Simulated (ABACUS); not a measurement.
# HfS2 (P-3m1) in ABACUS: further runs

Aim: see how the results for HfS2 move with the level of theory and the settings. Levels: SOGGA, TASK. Tasks: band structure, equation of state.

Program: ABACUS 3.10.1. These are calculated values, not measurements. Logs are shortened: lines on timing, memory, paths and dates and some standing lists are left out, and cuts for length are marked.

**What was measured.**

From “Stress-Tuned Optical Transitions in Layered 1T-MX2 (M= Hf, Zr, Sn; X= S, Se) Crystals”, 2022, arxiv:2210.12074, for a bulk crystal of HfS2: band gap 1.96 eV (indirect).

“Stress-Tuned Optical Transitions in Layered 1T-MX2 (M=Hf, Zr, Sn; X=S, Se) Crystals”, 2022, pmc:9565717 quotes, for a bulk crystal of HfS2: band gap 1.96 eV (indirect).

How close the calculation comes is told below.

### 1 The crystal as given

It takes space group P-3m1 (No. 164, trigonal). Conventional cell: a = 3.640 Å, b = 3.640 Å, c = 6.056 Å, α = 90.00°, β = 90.00°, γ = 120.00°. Hf (site symmetry -3m) is surrounded by 6 S at 2.54 Å. S (site symmetry 3m) has 3 Hf at 2.54 Å as nearest neighbours.

The cell is a database's computed one.

### 2 Band structure, SOGGA

File INPUT:

```
INPUT_PARAMETERS
suffix              HfS2
calculation         nscf
basis_type          pw
pseudo_dir          ./
symmetry            -1
dft_functional      GGA_X_SOGGA+GGA_C_PBE
ecutwfc             40.0
pseudo_rcut         10
nspin               1
nbands              22
ks_solver           dav
smearing_method     fd
smearing_sigma      0.00367493
scf_thr             1e-08
scf_nmax            100
mixing_type         broyden
mixing_beta         0.7
ecutrho             320.0
init_chg            file
pw_diag_thr         1e-07
out_band            1
kpar                4
```

File STRU:

```
ATOMIC_SPECIES
Hf 178.4900 hf_pbesol_v1.uspp.F.UPF
S 32.0600 s_pbesol_v1.4.uspp.F.UPF

LATTICE_CONSTANT
6.8779684858

LATTICE_VECTORS
1.0000000000 0.0000000000 0.0000000000
-0.5000000000 0.8660254038 0.0000000000
0.0000000000 0.0000000000 1.6637695596

ATOMIC_POSITIONS
Cartesian

Hf
0.0
1
0.0000000000 0.0000000000 0.0000000000 1 1 1

S
0.0
2
-0.0000000001 0.5773502692 0.3927293938 1 1 1
0.5000000000 0.2886751346 1.2710401658 1 1 1
```

File KPT:

```
K_POINTS
12
Line
0.00000000 0.00000000 0.00000000 10 // G
0.50000000 0.00000000 0.00000000 10 // M
0.33333333 0.33333333 0.00000000 10 // K
0.00000000 0.00000000 0.00000000 10 // G
0.00000000 0.00000000 0.50000000 10 // A
0.50000000 0.00000000 0.50000000 10 // L
0.33333333 0.33333333 0.50000000 10 // H
0.00000000 0.00000000 0.50000000 1 // A
0.50000000 0.00000000 0.50000000 10 // L
0.50000000 0.00000000 0.00000000 1 // M
0.33333333 0.33333333 0.00000000 10 // K
0.33333333 0.33333333 0.50000000 1 // H
```

Potentials or basis: GBRV ultrasoft 1.5 PBEsol, plane waves.

The run is started by

```
$ OMP_NUM_THREADS=1 mpirun -np 4 abacus > log
```

running log:

```text
ABACUS v3.10.1

               Atomic-orbital Based Ab-initio Computation at UStc

 ------------------------------------------------------------------------------------

 READING GENERAL INFORMATION
                           global_out_dir = OUT.HfS2/
                           global_in_card = INPUT
                               pseudo_dir = ./
                              orbital_dir =
                                    DSIZE = 4
                                    GSIZE = 1

 READING UNITCELL INFORMATION
                                    ntype = 2
                  lattice constant (Bohr) = 6.87797
              lattice constant (Angstrom) = 3.63966

 READING ATOM TYPE 1
                               atom label = Hf
                      L=0, number of zeta = 1
                      L=1, number of zeta = 1
                      L=2, number of zeta = 1
             number of atom for this type = 1

 READING ATOM TYPE 2
                               atom label = S
                      L=0, number of zeta = 1
                      L=1, number of zeta = 1
                      L=2, number of zeta = 1
             number of atom for this type = 2

                        TOTAL ATOM NUMBER = 3
CARTESIAN COORDINATES ( UNIT =       6.877968485800 Bohr ).
    atom                   x                   y                   z     mag                  vx                  vy                  vz
tauc_Hf1            0.0000000000        0.0000000000        0.0000000000  0.0000        0.0000000000        0.0000000000        0.0000000000
tauc_S1           -0.0000000001        0.5773502692        0.3927293938  0.0000        0.0000000000        0.0000000000        0.0000000000
tauc_S2            0.5000000000        0.2886751346        1.2710401658  0.0000        0.0000000000        0.0000000000        0.0000000000

                          Volume (Bohr^3) = 468.818
                             Volume (A^3) = 69.4716

 Lattice vectors: (Cartesian coordinate: in unit of a_0)
                   +1                  +0                  +0
                 -0.5           +0.866025                  +0
                   +0                  +0            +1.66377
 Reciprocal vectors: (Cartesian coordinate: in unit of 2 pi/a_0)
                   +1            +0.57735                  -0
                   -0             +1.1547                  -0
                   +0                  -0           +0.601045
 The esolver type has been set to : ksdft_pw

                PAO radial cut off (Bohr) = 10

 Read in pseudopotential file is hf_pbesol_v1.uspp.F.UPF
                     pseudopotential type = US
          exchange-correlation functional = PBEsol
                 nonlocal core correction = 1
                        valence electrons = 12
                                     lmax = 3
                           number of zeta = 5
                     number of projectors = 8
                           L of projector = 0
                           L of projector = 0
                           L of projector = 0
                           L of projector = 1
                           L of projector = 1
                           L of projector = 2
                           L of projector = 2
                           L of projector = 3
 XC functional updated to : GGA_X_SOGGA+GGA_C_PBE
          exchange-correlation functional = GGA_X_SOGGA+GGA_C_PBE
                PAO radial cut off (Bohr) = 10

 Read in pseudopotential file is s_pbesol_v1.4.uspp.F.UPF
                     pseudopotential type = US
          exchange-correlation functional = PBEsol
                 nonlocal core correction = 1
                        valence electrons = 6
                                     lmax = 2
                           number of zeta = 2
                     number of projectors = 6
                           L of projector = 0
                           L of projector = 0
                           L of projector = 1
                           L of projector = 1
                           L of projector = 2
                           L of projector = 2
 XC functional updated to : GGA_X_SOGGA+GGA_C_PBE
          exchange-correlation functional = GGA_X_SOGGA+GGA_C_PBE
     initial pseudo atomic orbital number = 21

 SETUP THE ELECTRONS NUMBER
            electron number of element Hf = 12
      total electron number of element Hf = 12
             electron number of element S = 6
       total electron number of element S = 12
            AUTOSET number of electrons:  = 24
                           occupied bands = 12
                                   NBANDS = 22
                                   NLOCAL = 27

%%%%%%%%%%%%%%%%%%%%%%%%%%%%%%%%%%%%%%%%%%%%%%%%%%%%%%%%%%%%%%%%%%%%%%%%%%%%%%%%%%%%%%%%%%%%%%%%%%%%%%%%%%
 Warning: the number of valence electrons in pseudopotential > 4 for Hf: [Xe] 4f14 5d2 6s2
 Pseudopotentials with additional electrons can yield (more) accurate outcomes, but may be less efficient.
 If you're confident that your chosen pseudopotential is appropriate, you can safely ignore this warning.
%%%%%%%%%%%%%%%%%%%%%%%%%%%%%%%%%%%%%%%%%%%%%%%%%%%%%%%%%%%%%%%%%%%%%%%%%%%%%%%%%%%%%%%%%%%%%%%%%%%%%%%%%%

 SETUP THE PLANE WAVE BASIS
 energy cutoff for charge/potential (unit:Ry) = 160
            fft grid for charge/potential = [ 27, 27, 48 ]
                        fft grid division = [ 1, 1, 1 ]
        big fft grid for charge/potential = [ 40, 40, 72 ]
                                     nbxx = 115200
                                     nrxx = 34992

 SETUP PLANE WAVES FOR CHARGE/POTENTIAL
                    number of plane waves = 15929
                         number of sticks = 511

 PARALLEL PW FOR CHARGE/POTENTIAL
     PROC   COLUMNS(POT)             PW
        1            511          15929
 --------------- sum -------------------
        1            511          15929
                            number of |g| = 828
                                  max |g| = 191.712
                                  min |g| = 0

 energy cutoff for dense charge/potential (unit:Ry) = 320
      fft grid for dense charge/potential = [ 40, 40, 72 ]
                                     nrxx = 115200

 SETUP PLANE WAVES FOR dense CHARGE/POTENTIAL
                    number of plane waves = 45311
                         number of sticks = 1039

 PARALLEL PW FOR dense CHARGE/POTENTIAL
     PROC   COLUMNS(POT)             PW
        1           1039          45311
 --------------- sum -------------------
        1           1039          45311
                            number of |g| = 2195
                                  max |g| = 383.224
                                  min |g| = 0

----------- Double Check Mixing Parameters Begin ------------
mixing_type: broyden
mixing_beta: 0.7
mixing_gg0: 1
mixing_gg0_min: 0.1
mixing_ndim: 8
----------- Double Check Mixing Parameters End ------------

 SETUP K-POINTS
                                    nspin = 1
                                   nkstot = 93
K-POINTS DIRECT COORDINATES
 KPOINTS    DIRECT_X    DIRECT_Y    DIRECT_Z  WEIGHT
       1  0.00000000  0.00000000  0.00000000  1.0000
       2  0.05000000  0.00000000  0.00000000  1.0000
       3  0.10000000  0.00000000  0.00000000  1.0000
       4  0.15000000  0.00000000  0.00000000  1.0000
       5  0.20000000  0.00000000  0.00000000  1.0000
       6  0.25000000  0.00000000  0.00000000  1.0000
[... 22 lines left out ...]
      29  0.06666667  0.06666667  0.00000000  1.0000
      30  0.03333333  0.03333333  0.00000000  1.0000
[... 63 further k points ...]

           k-point number in this process = 24
       minimum distributed K point number = 23

[... K-POINTS CARTESIAN COORDINATES: 24 rows ...]

[... K-POINTS DIRECT COORDINATES: 24 rows ...]

 SETUP PLANE WAVES FOR WAVE FUNCTIONS
     energy cutoff for wavefunc (unit:Ry) = 40
              fft grid for wave functions = [ 27, 27, 48 ]
                    number of plane waves = 2647
                         number of sticks = 163

 PARALLEL PW FOR WAVE FUNCTIONS
     PROC   COLUMNS(POT)             PW
        1            163           2647
 --------------- sum -------------------
        1            163           2647

 SETUP NONLOCAL PSEUDOPOTENTIALS IN PLANE WAVE BASIS
 Hf non-local projectors:
 projector 1 L=0
 projector 2 L=0
 projector 3 L=0
 projector 4 L=1
 projector 5 L=1
 projector 6 L=2
 projector 7 L=2
 projector 8 L=3
 S non-local projectors:
 projector 1 L=0
 projector 2 L=0
 projector 3 L=1
 projector 4 L=1
 projector 5 L=2
 projector 6 L=2
      TOTAL NUMBER OF NONLOCAL PROJECTORS = 62

 Init Non-Local PseudoPotential table :
 Init Non-Local-Pseudopotential done.

                                     npwx = 2017

 Make real space PAO into reciprocal space.
       max mesh points in Pseudopotential = 743
     dq(describe PAO in reciprocal space) = 0.01
                                    max q = 763

 number of pseudo atomic orbitals for Hf is 5
WARNING: norm of atomic wavefunction # 3 of atomic type Hf is 0.999997, renormalized
WARNING: norm of atomic wavefunction # 4 of atomic type Hf is 0.999869, renormalized

 number of pseudo atomic orbitals for S is 2
WARNING: norm of atomic wavefunction # 2 of atomic type S is 0.999996, renormalized

 -------------------------------------------
 NONSELF-CONSISTENT
 -------------------------------------------
                                 init_chg = file
 try to read charge from file
 Read in the charge density: OUT.HfS2//HfS2-CHARGE-DENSITY.restart

 PW ALGORITHM --------------- ION=   1  ELEC=   1--------------------------------
 k(1/93) Iter steps (avg)=14 threshold=1e-07
 k(2/93) Iter steps (avg)=16 threshold=1e-07
 k(3/93) Iter steps (avg)=14 threshold=1e-07
 k(4/93) Iter steps (avg)=14 threshold=1e-07
 k(5/93) Iter steps (avg)=15 threshold=1e-07
 k(6/93) Iter steps (avg)=14 threshold=1e-07
 k(7/93) Iter steps (avg)=14 threshold=1e-07
 k(8/93) Iter steps (avg)=15 threshold=1e-07
 k(9/93) Iter steps (avg)=17 threshold=1e-07
 k(10/93) Iter steps (avg)=17 threshold=1e-07
[... 4 lines left out ...]
 k(15/93) Iter steps (avg)=19 threshold=1e-07
 k(16/93) Iter steps (avg)=18 threshold=1e-07
 k(17/93) Iter steps (avg)=18 threshold=1e-07
 k(18/93) Iter steps (avg)=17 threshold=1e-07
 k(19/93) Iter steps (avg)=17 threshold=1e-07
 k(20/93) Iter steps (avg)=16 threshold=1e-07
 k(21/93) Iter steps (avg)=15 threshold=1e-07
 k(22/93) Iter steps (avg)=17 threshold=1e-07
 k(23/93) Iter steps (avg)=15 threshold=1e-07
 k(24/93) Iter steps (avg)=15 threshold=1e-07
[... levels at 24 k points of this process ...]

 Density error is 0.00000000000
                          Error Threshold = 1.00000000000e-07
----------------------------------------------------------
     Energy           Rydberg                 eV
----------------------------------------------------------
 E_KohnSham     -206.4039015599      -2808.2691506458
 E_KS(sigma->0) -206.4039014357      -2808.2691489554
 E_Harris       -206.4039015599      -2808.2691506458
 E_band         -16.2565537672       -221.1817610779
 E_one_elec     -58.3187299713       -793.4670277325
 E_Hartree      36.5607325252        497.4342853960
 E_xc           -91.5291633926       -1245.3181553120
 E_Ewald        -93.1167404727       -1266.9182496165
 E_entropy(-TS) -0.0000002485        -0.0000033808
 E_descf        0.0000000000         0.0000000000
 E_exx          0.0000000000         0.0000000000
 E_Fermi        0.5361963241         7.2953252542
----------------------------------------------------------

 charge density convergence is achieved
 final etot is -2808.2691506 eV
 EFERMI = 7.2953252542 eV

 STATE ENERGY(eV) AND OCCUPATIONS    NSPIN == 1
 1/24 kpoint (Cartesian) = 0.0000 0.0000 0.0000 (1979 pws)
       1       -55.1577      0.0215054
       2       -23.8307      0.0215054
       3       -23.7101      0.0215054
       4       -23.7101      0.0215054
       5       -6.27429      0.0215054
       6       -4.58689      0.0215054
[... 14 lines left out ...]
      21        16.1813    1.41347e-79
      22        18.2361        0.00000

 2/24 kpoint (Cartesian) = 0.050000 0.028868 0.0000 (1994 pws)
       1       -55.1575      0.0215054
       2       -23.8299      0.0215054
       3       -23.7151      0.0215054
       4       -23.7112      0.0215054
       5       -6.24441      0.0215054
       6       -4.59157      0.0215054
[... 14 lines left out ...]
      21        16.2847    1.78530e-80
      22        18.1195        0.00000
[... 55 lines left out ...]
       6       -4.65111      0.0215054
[... 14 lines left out ...]
      21        16.3696    3.26779e-81
      22        17.5413        0.00000

 6/24 kpoint (Cartesian) = 0.25000 0.14434 0.0000 (2000 pws)
       1       -55.1545      0.0215054
       2       -23.8138      0.0215054
       3       -23.8065      0.0215054
       4       -23.7324      0.0215054
       5       -5.62310      0.0215054
       6       -4.67620      0.0215054
[... 14 lines left out ...]
      21        16.4443    7.33185e-82
      22        17.8655        0.00000

[... levels at 18 further k points ...]

 --------------------------------------------
 !FINAL_ETOT_IS -2808.269150645822 eV
 --------------------------------------------

 Output bands in file: OUT.HfS2/BANDS_1.dat
```

Run time: 15 s. Hardware: 4 MPI ranks of AMD EPYC 7R13 (Zen 3), shared host; peak memory 1.5 GiB.

What came out:

* Band gap along the path: 1.11 eV, indirect (least direct gap 1.93 eV)

Levels at the corners of the path, in eV from the Fermi level:
| point | band 8 | band 9 | band 10 | band 11 | band 12 | band 13 | band 14 | band 15 | band 16 | band 17 |
| --- | --- | --- | --- | --- | --- | --- | --- | --- | --- | --- |
| Γ | -3.32 | -3.32 | -0.63 | -0.59 | -0.59 | 1.43 | 1.43 | 2.10 | 4.78 | 5.03 |
| M | -3.46 | -3.00 | -2.97 | -2.33 | -1.81 | 0.70 | 3.49 | 3.51 | 5.75 | 5.91 |
| K | -4.06 | -4.06 | -2.60 | -2.60 | -2.20 | 2.00 | 3.17 | 3.17 | 5.15 | 5.15 |
| Γ | -3.32 | -3.32 | -0.63 | -0.59 | -0.59 | 1.43 | 1.43 | 2.10 | 4.78 | 5.03 |
| A | -3.29 | -3.29 | -2.19 | -0.68 | -0.68 | 1.40 | 1.40 | 2.35 | 5.35 | 5.35 |
| L | -3.92 | -3.11 | -2.85 | -1.63 | -1.48 | 0.56 | 3.50 | 3.53 | 5.10 | 5.50 |
| H | -4.22 | -4.22 | -2.61 | -2.32 | -2.32 | 2.18 | 2.86 | 2.86 | 5.66 | 5.66 |
| A | -3.29 | -3.29 | -2.19 | -0.68 | -0.68 | 1.40 | 1.40 | 2.35 | 5.35 | 5.35 |
| L | -3.92 | -3.11 | -2.85 | -1.63 | -1.48 | 0.56 | 3.50 | 3.53 | 5.10 | 5.50 |
| M | -3.46 | -3.00 | -2.97 | -2.33 | -1.81 | 0.70 | 3.49 | 3.51 | 5.75 | 5.91 |
| K | -4.06 | -4.06 | -2.60 | -2.60 | -2.20 | 2.00 | 3.17 | 3.17 | 5.15 | 5.15 |
| H | -4.22 | -4.22 | -2.61 | -2.32 | -2.32 | 2.18 | 2.86 | 2.86 | 5.66 | 5.66 |

Caveat: the density is read from an earlier self-consistent run, whose mesh may be coarse; the potentials were made for another functional, which shifts forces and pressure; spin-orbit coupling is left out, which moves the levels of the heavy elements.

### 3 Equation of state, SOGGA, 21.77 Å³/atom (volume scaled by 0.94)

File run_abacus.py:

```python
"""ABACUS run from a structure file: ASE reads it, the script writes STRU, KPT and INPUT."""
import re
import subprocess
import spglib
from ase import Atoms
from ase.io import read
from ase.units import Bohr

atoms = read("HfS2.cif")
cell, frac, numbers = spglib.standardize_cell((atoms.cell[:], atoms.get_scaled_positions(), atoms.numbers), to_primitive=True, symprec=1e-4)
atoms = Atoms(numbers=numbers, cell=cell, scaled_positions=frac, pbc=True)  # the primitive cell
atoms = atoms[(-atoms.numbers).argsort(kind="stable")]  # ABACUS lists atoms element by element
pseudo = {'Hf': 'hf_pbesol_v1.uspp.F.UPF', 'S': 's_pbesol_v1.4.uspp.F.UPF'}
orbital = {}
magmoms = None
kmesh = [6, 6, 4]
params = {
    'suffix': 'HfS2',
    'calculation': 'scf',
    'basis_type': 'pw',
    'pseudo_dir': './',
    'symmetry': 1,
    'dft_functional': 'GGA_X_SOGGA+GGA_C_PBE',
    'ecutwfc': 40,
    'pseudo_rcut': 10,
    'nspin': 1,
    'nbands': 16,
    'ks_solver': 'dav',
    'smearing_method': 'fd',
    'smearing_sigma': 0.00367493,
    'scf_thr': 1e-08,
    'scf_nmax': 100,
    'mixing_type': 'broyden',
    'mixing_beta': 0.7,
    'cal_force': 1,
    'cal_stress': 1,
    'ecutrho': 320,
    'kpar': 4,
}

symbols = atoms.get_chemical_symbols()
elements = list(dict.fromkeys(symbols))
lines = ["ATOMIC_SPECIES"] + [f"{e} {atoms.get_masses()[symbols.index(e)]:.4f} {pseudo[e]}" for e in elements]
if orbital:
    lines += ["", "NUMERICAL_ORBITAL"] + [orbital[e] for e in elements]
lines += ["", "LATTICE_CONSTANT", f"{1 / Bohr:.10f}", "", "LATTICE_VECTORS"]
lines += [" ".join(f"{x:.10f}" for x in v) for v in atoms.cell]
lines += ["", "ATOMIC_POSITIONS", "Direct"]
for e in elements:
    lines += ["", e, "0.0", str(symbols.count(e))]
    for i, p in enumerate(atoms.get_scaled_positions(wrap=False)):
        if symbols[i] == e:
            mag = "" if magmoms is None else " mag " + " ".join(str(x) for x in (magmoms[i] if isinstance(magmoms[i], list) else [magmoms[i]]))
            lines.append(" ".join(f"{x:.10f}" for x in p) + " 1 1 1" + mag)
open("STRU", "w").write("\n".join(lines) + "\n")
open("KPT", "w").write("K_POINTS\n0\nGamma\n%d %d %d 0 0 0\n" % tuple(kmesh))
open("INPUT", "w").write("INPUT_PARAMETERS\n" + "".join(f"{k:<20s}{v}\n" for k, v in params.items()))

done = subprocess.run(['mpirun', '-np', '4', 'abacus'])
if done.returncode:
    raise SystemExit(done.returncode)
log = open("OUT.HfS2/running_scf.log").read()
print("final energy (eV):", re.findall(r"FINAL_ETOT_IS (\S+)", log))
```

File HfS2.cif:

```cif
data_HfS2
_cell_length_a 3.56536447
_cell_length_b 3.56536447
_cell_length_c 5.93194488
_cell_angle_alpha 90.00000000
_cell_angle_beta 90.00000000
_cell_angle_gamma 120.00000000
_space_group_name_H-M_alt 'P-3m1'
_space_group_name_Hall '-P 3 2"'
_space_group_IT_number 164
loop_
_space_group_symop_operation_xyz
'x,y,z'
'-x,-y,-z'
'-y,x-y,z'
'y,-x+y,-z'
'-x+y,-x,z'
'x-y,x,-z'
'y,x,-z'
'-y,-x,z'
'x-y,-y,-z'
'-x+y,y,z'
'-x,-x+y,-z'
'x,x-y,z'
loop_
_atom_site_label
_atom_site_type_symbol
_atom_site_symmetry_multiplicity
_atom_site_Wyckoff_symbol
_atom_site_fract_x
_atom_site_fract_y
_atom_site_fract_z
_atom_site_occupancy
Hf1 Hf 1 a 0.0000000000 0.0000000000 0.0000000000 1
S1 S 2 d 0.3333333333 0.6666666667 0.2360479500 1
```

Potentials or basis: GBRV ultrasoft 1.5 PBEsol, plane waves.

The run is started by

```
$ OMP_NUM_THREADS=1 python run_abacus.py > log
```

It took 72 s on 4 MPI ranks of AMD EPYC 7R13 (Zen 3), shared host; peak memory 1.5 GiB.

Results (log left out):

```yaml
Free_energy: -2808.8162 eV
Pressure: 3.8 GPa
Largest_force: 0.717 eV/Å
Band_gap_on_the_k_mesh: 1.04 eV, indirect (least direct gap 1.89 eV)
```

Caveat: there are fewer bands than atomic start orbitals, so a level may be missed at k points of high symmetry; the potentials were made for another functional, which shifts forces and pressure; spin-orbit coupling is left out, which moves the levels of the heavy elements.

(Continued in part 2 of 2.)
